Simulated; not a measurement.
**Na2CS3: the band gap up the ladder of functionals**

An exercise on one series of results from a longer session: the logs are not shown, and one member is left open.

The runs shown are made with an electronic-structure code. PAW datasets, plane waves. Calculated at 0 K for a non-magnetic cell.

**Starting point**

The cell was relaxed beforehand with r2SCAN.

It is monoclinic, C2/c (No. 15); a = 10.002 Å, b = 6.329 Å, c = 8.517 Å, β = 107.2° in the conventional setting, 21.46 Å³ an atom. Around Na lie 6 S at 2.85–3.06 Å and 2 C at 3.17–3.23 Å; around C lie 3 S at 1.72 Å; around S lie 1 C at 1.72 Å.

Structure file:

```
Na C S
1.0
     5.00089   -3.16453    0.00033
     5.00089    3.16453    0.00033
    -2.51300    0.00000    8.13777
Na C S
4 2 6
Direct
  0.42776 0.83094 0.60810
  0.16906 0.57224 0.89190
  0.83094 0.42776 0.10810
  0.57224 0.16906 0.39190
  0.91126 0.08874 0.75000
  0.08874 0.91126 0.25000
  0.63915 0.36085 0.75000
  0.36085 0.63915 0.25000
  0.91666 0.81932 0.61274
  0.18068 0.08334 0.88726
  0.08334 0.18068 0.38726
  0.81932 0.91666 0.11274
```

The first run:

Input file input.yaml:

```yaml
crystal:
  lattice:
    - [5.0008928173, -3.1645265031, 0.0003309594]
    - [5.0008928173, 3.1645265031, 0.0003309594]
    - [-2.5130013136, 0.0, 8.1377689681]
  atoms:
    - { symbol: Na, position: [0.427758302, 0.8309438463, 0.6081031679] }
    - { symbol: Na, position: [0.1690561537, 0.572241698, 0.8918968321] }
    - { symbol: Na, position: [0.8309438463, 0.427758302, 0.1081031679] }
    - { symbol: Na, position: [0.572241698, 0.1690561537, 0.3918968321] }
    - { symbol: C, position: [0.9112587327, 0.0887412673, 0.75] }
    - { symbol: C, position: [0.0887412673, 0.9112587327, 0.25] }
    - { symbol: S, position: [0.6391459611, 0.3608540389, 0.75] }
    - { symbol: S, position: [0.3608540389, 0.6391459611, 0.25] }
    - { symbol: S, position: [0.9166587894, 0.8193171366, 0.6127350286] }
    - { symbol: S, position: [0.1806828634, 0.0833412106, 0.8872649714] }
    - { symbol: S, position: [0.0833412106, 0.1806828634, 0.3872649714] }
    - { symbol: S, position: [0.8193171366, 0.9166587894, 0.1127350286] }
kpoints:
  mp_grid: { grid: [6, 6, 4] }
  band_path:
    path:
      - [[0.0, 0.0, 0.0], [-0.3596483888123, 0.3596483888123, -1.567585000948e-17]]
      - [[-0.6403516111877, -0.3596483888123, 5.434454007261e-17], [-0.5, -0.5, 5.434454007261e-17], [0.0, 0.0, 0.0], [-0.5, -0.5, 0.5], [-0.6783365211857, -0.3216634788143, 0.5]]
      - [[-0.3216634788143, 0.3216634788143, 0.5], [-4.552416056763e-21, -1.567172721361e-21, 0.5], [0.0, 0.0, 0.0]]
      - [[-0.5, -5.498625461356e-18, 0.5], [0.0, 0.0, 0.0], [-0.5, -2.668252186304e-18, 2.71722700363e-17]]
    npoints: 10
hamiltonian:
  xc: pbe
scf:
  occupations: { method: fermi_dirac, width: 0.02 }
  n_extra_bands: 7
output:
  forces: true
  stress: true
  eigenvalues: true
```

Command:

```console
$ dft run input.yaml --threads 8 --pin off --max-ram 11059MiB --backend cpu --events-out ev --progress --plain --runs-dir out
```

Among the steps run: PBE band path; r2SCAN; HSE06; PBE0 at the same geometry.

One of the session's tables, all rows but one given; the rest of the session is left out.

```
 level  gap (eV)
   PBE      1.19
r2SCAN      1.46
 HSE06         ?
  PBE0      2.93
```

Estimate the missing values for HSE06.

As computed: gap (eV): 2.20. In the column «gap (eV)» it lies between r2SCAN (1.46) and PBE0 (2.93).

Meshes: PBE 6×6×4, r2SCAN 6×6×4, HSE06 4×4×2, PBE0 4×4×2

PBE gives the least gap, 1.19 eV, and PBE0 the largest, 2.93 eV. Against HSE06, PBE is short by 1.01 eV, at 54 % of it, and r2SCAN 66 %. PBE0 lies 0.72 eV above HSE06, which differs from it by screening the long-range exchange.

Caveats from the session: Warnings in the runs' records: stress scf threshold loose, stress exchange threshold loose.

Wall times with 12 atoms in the input: PBE band structure, 15 s; r2SCAN single point, 21 s; HSE06 single point, 3.1 min; PBE0 single point, 3.1 min. They ran on 8 threads of Arm Neoverse N1. The times give a sense of scale, and aren't a controlled comparison. The hosts were shared with other jobs. The program was a development build.
